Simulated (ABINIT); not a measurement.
# Cr2B (I4/mcm) in ABINIT: reference runs

How does Cr2B come out in PBE? The cell is run as given.

Program: ABINIT 10.8.3 (patched build). These are calculated values, not measurements. Logs are shortened: lines on timing, memory, paths and dates and some standing lists are left out, and cuts for length are marked. The log counts tension as positive stress, the text compression.

### 1 Starting point

It takes space group I4/mcm (No. 140, tetragonal). Conventional cell: a = 5.185 Å, b = 5.185 Å, c = 4.316 Å, α = 90.00°, β = 90.00°, γ = 90.00°. Cr (site symmetry m2m) is surrounded by 4 B at 2.21 Å and 3 Cr at 2.45 to 2.48 Å. B (site symmetry 422) has 2 B at 2.16 Å and 8 Cr at 2.21 Å as nearest neighbours.

### 2 Single point, PBE, collinear spin, ferromagnetic start

run.abi

```
pp_dirpath "./"
pseudos "Cr.GGA_PBE-JTH.xml, B.GGA_PBE-JTH.xml"

structure "poscar:POSCAR"
natom 6

ecut 625.861884 eV
pawecutdg 45.0
pawxcdev 0

kptopt 1
ngkpt 8 8 8
nshiftk 1
shiftk 0.0 0.0 0.0

ixc 11

nband 41
occopt 3
tsmear 0.05 eV

nsppol 2
spinat
     0.0000000000     0.0000000000     3.0000000000
     0.0000000000     0.0000000000     3.0000000000
     0.0000000000     0.0000000000     3.0000000000
     0.0000000000     0.0000000000     3.0000000000
     0.0000000000     0.0000000000     0.0000000000
     0.0000000000     0.0000000000     0.0000000000

nstep 100
tolvrs 1.0e-9

iomode 3
prtwf 0
prteig 0
prtebands 0
prtden 1
prtvha 1
prtvclmb 1
prtpot 1
```

POSCAR

```
Cr2B
1.0
   -2.5925000000      2.5925000000      2.1580000000
    2.5925000000     -2.5925000000      2.1580000000
    2.5925000000      2.5925000000     -2.1580000000
Cr B
4 2
Direct
    0.8330000000      0.6670000000      0.5000000000  Cr
    0.3330000000      0.8330000000      0.1660000000  Cr
    0.1670000000      0.3330000000      0.5000000000  Cr
    0.6670000000      0.1670000000      0.8340000000  Cr
    0.7500000000      0.7500000000      0.0000000000  B
    0.2500000000      0.2500000000      0.0000000000  B
```

Potentials or basis: JTH PAW PBE v2.0.

The run is started by

```bash
$ mpirun --bind-to none -np 4 abinit run.abi > log 2>&1
```

run.abo:

```text
.Version 10.8.3 of ABINIT
 Symmetries : space group I4/m c m (#140); Bravais tI (body-center tetrag.)
================================================================================
 Values of the parameters that define the memory need of the present run
     intxc =       0    ionmov =       0      iscf =      17    lmnmax =      18
     lnmax =       6     mgfft =      36  mpssoang =       3    mqgrid =    3001
     natom =       6  nloc_mem =       2    nspden =       2   nspinor =       1
    nsppol =       2      nsym =      16    n1xccc =       1    ntypat =       2
    occopt =       3   xclevel =       2
       mpw =        2076          nfft =       46656          nkpt =          59
Pmy_natom=         2
 PAW method is used; the additional fine FFT grid is defined by:
   mgfftf=        50    nfftf =    125000
================================================================================
================================================================================

--------------------------------------------------------------------------------
------------- Echo of variables that govern the present computation ------------
--------------------------------------------------------------------------------
 -outvars: echo values of preprocessed input variables --------
            acell      1.0000000000E+00  1.0000000000E+00  1.0000000000E+00 Bohr
              amu      5.19961000E+01  1.08110000E+01
             ecut      2.30000000E+01 Hartree
                       outvar_i_n : Printing only first  50 k-points.
              ixc          11
                       outvar_i_n : Printing only first  50 k-points.
         kptrlatt        8    0    0      0    8    0      0    0    8
          kptrlen      6.43157091E+01
            natom           6
            nband          41
            ngfft          36      36      36
          ngfftdg          50      50      50
             nkpt          59
           nspden           2
           nsppol           2
            nstep         100
             nsym          16
           ntypat           2
                       prtocc : prtvol=0, do not print more k-points.
                       1.000000  1.000000  1.000000  1.000000  1.000000  1.000000
                       1.000000  1.000000  1.000000  1.000000  1.000000  1.000000
                       1.000000  1.000000  1.000000  1.000000  1.000000  1.000000
                       1.000000  1.000000  1.000000  1.000000  1.000000  1.000000
                       1.000000  1.000000  1.000000  1.000000  1.000000  1.000000
                       1.000000  0.000000  0.000000  0.000000  0.000000  0.000000
                       0.000000  0.000000  0.000000  0.000000  0.000000
                       1.000000  1.000000  1.000000  1.000000  1.000000  1.000000
                       1.000000  1.000000  1.000000  1.000000  1.000000  1.000000
                       1.000000  1.000000  1.000000  1.000000  1.000000  1.000000
                       1.000000  1.000000  1.000000  1.000000  1.000000  1.000000
                       1.000000  1.000000  1.000000  1.000000  1.000000  1.000000
                       1.000000  0.000000  0.000000  0.000000  0.000000  0.000000
                       0.000000  0.000000  0.000000  0.000000  0.000000
                       1.000000  1.000000  1.000000  1.000000  1.000000  1.000000
                       1.000000  1.000000  1.000000  1.000000  1.000000  1.000000
                       1.000000  1.000000  1.000000  1.000000  1.000000  1.000000
[... 318 lines left out ...]
                       0.000000  0.000000  0.000000  0.000000  0.000000
                       1.000000  1.000000  1.000000  1.000000  1.000000  1.000000
                       1.000000  1.000000  1.000000  1.000000  1.000000  1.000000
                       1.000000  1.000000  1.000000  1.000000  1.000000  1.000000
                       1.000000  1.000000  1.000000  1.000000  1.000000  1.000000
                       1.000000  1.000000  1.000000  1.000000  1.000000  1.000000
                       1.000000  0.000000  0.000000  0.000000  0.000000  0.000000
                       0.000000  0.000000  0.000000  0.000000  0.000000
                       1.000000  1.000000  1.000000  1.000000  1.000000  1.000000
                       1.000000  1.000000  1.000000  1.000000  1.000000  1.000000
                       1.000000  1.000000  1.000000  1.000000  1.000000  1.000000
                       1.000000  1.000000  1.000000  1.000000  1.000000  1.000000
                       1.000000  1.000000  1.000000  1.000000  1.000000  1.000000
                       1.000000  0.000000  0.000000  0.000000  0.000000  0.000000
                       0.000000  0.000000  0.000000  0.000000  0.000000
                       prtocc : prtvol=0, do not print more k-points.
           occopt           3
        pawecutdg      4.50000000E+01 Hartree
         pawxcdev           0
        prtebands           0
           prteig           0
           prtpot           1
         prtvclmb           1
[... 215 lines left out ...]
    5     -0.00000000000000    -0.00000000000000    -0.00000000000000
    6     -0.00000000000000     0.00000000000000    -0.00000000000000
 frms,max,avg= 4.0969146E-04 6.1453718E-04   0.000E+00  0.000E+00  0.000E+00 h/b

 cartesian forces (eV/Angstrom) at end:
    1     -0.03160077253256     0.03160077253256    -0.00000000000000
    2      0.03160077253256     0.03160077253256     0.00000000000000
    3      0.03160077253256    -0.03160077253256     0.00000000000000
    4     -0.03160077253256    -0.03160077253256    -0.00000000000000
    5     -0.00000000000000    -0.00000000000000    -0.00000000000000
    6     -0.00000000000000     0.00000000000000    -0.00000000000000
 frms,max,avg= 2.1067182E-02 3.1600773E-02   0.000E+00  0.000E+00  0.000E+00 e/A
 length scales=  1.000000000000  1.000000000000  1.000000000000 bohr
              =  0.529177210544  0.529177210544  0.529177210544 angstroms
 Fermi (or HOMO) energy (hartree) =   0.38135   Average Vxc (hartree)=  -0.48320
 Magnetization (Bohr magneton)=  2.70593618E-05
 Total spin up =  3.10000135E+01   Total spin down =  3.09999865E+01
 Eigenvalues (hartree) for nkpt=  59  k points, SPIN UP:
 kpt#   1, nband= 41, wtk=  0.00195, kpt=  0.0000  0.0000  0.0000 (reduced coord)
  -2.25929   -2.25565   -2.25275   -2.25275   -1.20817   -1.20817   -1.20770   -1.20765
  -1.20765   -1.20473   -1.20333   -1.19972   -1.19691   -1.18976   -1.18873   -1.18873
  -0.04106    0.15443    0.22374    0.23169    0.24710    0.24710    0.27729    0.28661
   0.28661    0.29152    0.29152    0.31199    0.35551    0.36384    0.37854    0.39039
   0.39039    0.40517    0.42622    0.42622    0.44789    0.48557    0.51268    0.51268
   0.55040
      occupation numbers for kpt#   1
   1.00000    1.00000    1.00000    1.00000    1.00000    1.00000    1.00000    1.00000
   1.00000    1.00000    1.00000    1.00000    1.00000    1.00000    1.00000    1.00000
   1.00000    1.00000    1.00000    1.00000    1.00000    1.00000    1.00000    1.00000
   1.00000    1.00000    1.00000    1.00000    1.00000    0.99993    0.82180    0.00725
   0.00725    0.00000    0.00000    0.00000    0.00000    0.00000    0.00000    0.00000
   0.00000
 prteigrs : prtvol=0 or 1, do not print more k-points.

 Eigenvalues (hartree) for nkpt=  59  k points, SPIN DOWN:
 kpt#   1, nband= 41, wtk=  0.00195, kpt=  0.0000  0.0000  0.0000 (reduced coord)
  -2.25929   -2.25565   -2.25275   -2.25275   -1.20817   -1.20817   -1.20770   -1.20765
  -1.20765   -1.20473   -1.20333   -1.19972   -1.19691   -1.18976   -1.18873   -1.18873
  -0.04106    0.15443    0.22374    0.23169    0.24710    0.24710    0.27729    0.28661
   0.28661    0.29152    0.29152    0.31199    0.35551    0.36384    0.37854    0.39039
   0.39039    0.40517    0.42622    0.42622    0.44789    0.48557    0.51269    0.51269
   0.55040
      occupation numbers for kpt#   1
   1.00000    1.00000    1.00000    1.00000    1.00000    1.00000    1.00000    1.00000
   1.00000    1.00000    1.00000    1.00000    1.00000    1.00000    1.00000    1.00000
   1.00000    1.00000    1.00000    1.00000    1.00000    1.00000    1.00000    1.00000
   1.00000    1.00000    1.00000    1.00000    1.00000    0.99993    0.82176    0.00725
   0.00725    0.00000    0.00000    0.00000    0.00000    0.00000    0.00000    0.00000
   0.00000
 prteigrs : prtvol=0 or 1, do not print more k-points.

--- !EnergyTerms
iteration_state     : {dtset: 1, }
comment             : Components of total free energy in Hartree
kinetic             :  6.36056925848606E+01
hartree             :  7.17133588232499E+01
xc                  : -2.10778113106680E+01
Ewald energy        : -2.63629176919306E+02
psp_core            :  1.84400423712833E+01
local_psp           : -2.03805959299887E+02
PAW spherical_terms : -2.07243977462820E+01
internal            : -3.55478251496750E+02
'-kT*entropy'       : -1.73166239372160E-03
total_energy        : -3.55479983159144E+02
total_energy_eV     : -9.67310312445828E+03
...

--- !EnergyTermsDC
iteration_state     : {dtset: 1, }
comment             : '"Double-counting" decomposition of free energy'
band_energy         : -3.90776120891509E+01
Ewald energy        : -2.63629176919306E+02
psp_core            :  1.84400423712833E+01
xc_dc               : -6.54506053730697E+01
PAW spherical_terms : -5.76089839900477E+00
internal            : -3.55478250409249E+02
'-kT*entropy'       : -1.73166239372160E-03
total_energy_dc     : -3.55479982071642E+02
total_energy_dc_eV  : -9.67310309486586E+03
...

--- !EnergyTermsWithPAWCore
iteration_state     : {dtset: 1, }
comment             : 'Components of total free energy, including PAW core contributions'
Total energy        : -4.25328369560806E+03
Total energy DC     : -4.25328369452056E+03
Total energy (eV)   : -1.15737745454924E+05
Total energy DC (eV): -1.15737745425332E+05
...

 Cartesian components of stress tensor (hartree/bohr^3)
  sigma(1 1)=  2.90266908E-04  sigma(3 2)=  0.00000000E+00
  sigma(2 2)=  2.90266908E-04  sigma(3 1)=  0.00000000E+00
  sigma(3 3)=  2.82238975E-04  sigma(2 1)=  0.00000000E+00

-Cartesian components of stress tensor (GPa)         [Pressure= -8.4612E+00 GPa]
- sigma(1 1)=  8.53994728E+00  sigma(3 2)=  0.00000000E+00
- sigma(2 2)=  8.53994728E+00  sigma(3 1)=  0.00000000E+00
- sigma(3 3)=  8.30375733E+00  sigma(2 1)=  0.00000000E+00

== END DATASET(S) ==============================================================
================================================================================

 -outvars: echo values of variables after computation  --------
            acell      1.0000000000E+00  1.0000000000E+00  1.0000000000E+00 Bohr
           etotal     -3.5547998207E+02
            fcart     -6.1453718339E-04  6.1453718339E-04 -5.5963331037E-22
                       6.1453718339E-04  6.1453718339E-04  2.1994147698E-21
                       6.1453718339E-04 -6.1453718339E-04  7.1727783207E-20
                      -6.1453718339E-04 -6.1453718339E-04 -3.6115497315E-20
                      -1.8070036208E-20 -2.6836850745E-32 -1.8626033676E-20
                      -1.8070036208E-20  1.3418425372E-31 -1.8626033676E-20
            rprim     -4.8991149814E+00  4.8991149814E+00  4.0780289797E+00
                       4.8991149814E+00 -4.8991149814E+00  4.0780289797E+00
                       4.8991149814E+00  4.8991149814E+00 -4.0780289797E+00
           strten      2.9026690806E-04  2.9026690806E-04  2.8223897488E-04
                       0.0000000000E+00  0.0000000000E+00  0.0000000000E+00
           xangst      8.6589500000E-01  1.7266050000E+00  2.1580000000E+00
                       1.7266050000E+00 -8.6589500000E-01  2.1580000000E+00
                       1.7266050000E+00  8.6589500000E-01 -1.1520882494E-16
                       8.6589500000E-01  3.4583950000E+00  1.2170879948E-16
                       3.6897431986E-17  3.6897431986E-17  3.2370000000E+00
                      -3.3245470872E-17  5.7843758862E-17  1.0790000000E+00
             xred      8.3300000000E-01  6.6700000000E-01  5.0000000000E-01
                       3.3300000000E-01  8.3300000000E-01  1.6600000000E-01
                       1.6700000000E-01  3.3300000000E-01  5.0000000000E-01
                       6.6700000000E-01  1.6700000000E-01  8.3400000000E-01
                       7.5000000000E-01  7.5000000000E-01  1.4232374922E-17
                       2.5000000000E-01  2.5000000000E-01  4.7441249740E-18
 Calculation completed.
```

It took 3.5 min on 4 MPI ranks of Arm Neoverse V2, shared host; peak memory 0.88 GiB.

Results:

```
Free energy                                           : -9673.1031 eV
Pressure                                              : -8.5 GPa
Largest force                                         : 0.045 eV/Å
Band gap on the k mesh                                : none (metal or under the smearing width)
Net moment                                            : 0.00 μB per cell
Valence electrons inside the program's atomic spheres : Cr 12.19; B 1.80
```

Forces in eV/Å, atoms in the order of the input:
```
Cr  -0.032  0.032  0.000
Cr   0.032  0.032  0.000
Cr   0.032 -0.032  0.000
Cr  -0.032 -0.032  0.000
B    0.000  0.000  0.000
B    0.000  0.000  0.000
```

Caveat: the starting moments collapsed, and a magnetic state may lie lower.
